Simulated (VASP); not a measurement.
The system is TiAs.

```
Ti As
1.0
     3.65000    0.00000    0.00000
    -1.82500    3.16099    0.00000
     0.00000    0.00000   12.30000
Ti As
4 4
Direct
  0.33333 0.66667 0.12500
  0.66667 0.33333 0.62500
  0.33333 0.66667 0.37500
  0.66667 0.33333 0.87500
  0.00000 0.00000 0.00000
  0.00000 0.00000 0.50000
  0.33333 0.66667 0.75000
  0.66667 0.33333 0.25000
```

- Program: VASP 6.6.1
- Task: relaxation of cell and atoms
- Functional: r2SCAN
- Potentials or basis: VASP PAW PBE potentials, release 64 (Ti_sv, As)
- Cutoff: 600 eV
- k mesh: 12 × 12 × 3
- Occupations: methfessel-paxton, width 0.1 eV
- Spin: no spin polarisation

At the start: pressure -2.4 GPa; volume 17.74 Å³/atom.

Problem. Where does the relaxation end?

Solution. Over 9 steps the energy falls by 28.1 meV/atom and the volume is 17.31 Å³/atom (-2.4 %); space group P6_3/mmc (No. 194, to 0.05 Å).

The path:
```
step  energy change (eV)  largest force (eV/Å)  pressure (GPa)  volume (Å³)
   1              0.0000                0.8488           -2.39       141.91
   2             -0.1397                0.6801            2.05       136.55
   3             -0.1443                0.6034            3.22       135.32
   4             -0.2132                0.0017            1.90       136.49
   5             -0.2142                0.0803            1.76       136.65
   6             -0.2246                0.0239           -0.32       138.87
   7             -0.2251                0.0072            0.01       138.48
   8             -0.2251                0.0055            0.04       138.45
   9             -0.2251                0.0025            0.04       138.46
```

Final structure:
```xyz
8
Lattice="3.6400 0.0000 0.0000 -1.8200 3.1524 0.0000 0.0000 0.0000 12.0666" Properties=species:S:1:pos:R:3 pbc="T T T"
Ti    0.0000    2.1016    1.4177
Ti    1.8200    1.0508    7.4510
Ti    0.0000    2.1016    4.6156
Ti    1.8200    1.0508   10.6489
As    0.0000    0.0000    0.0000
As    0.0000    0.0000    6.0333
As    0.0000    2.1016    9.0500
As    1.8200    1.0508    3.0167
```

Caveat: the PAW data sets were made with another functional, which shifts forces and pressure a little.

Timing: the r2SCAN cell relaxation behind this (8 atoms in its input) took 34 min of wall time on 2 MPI ranks of Intel Xeon 6975P-C (Granite Rapids). Command: `mpirun -np 2 vasp_std > vasp.out`. The host was shared with other jobs, which can slow a run.
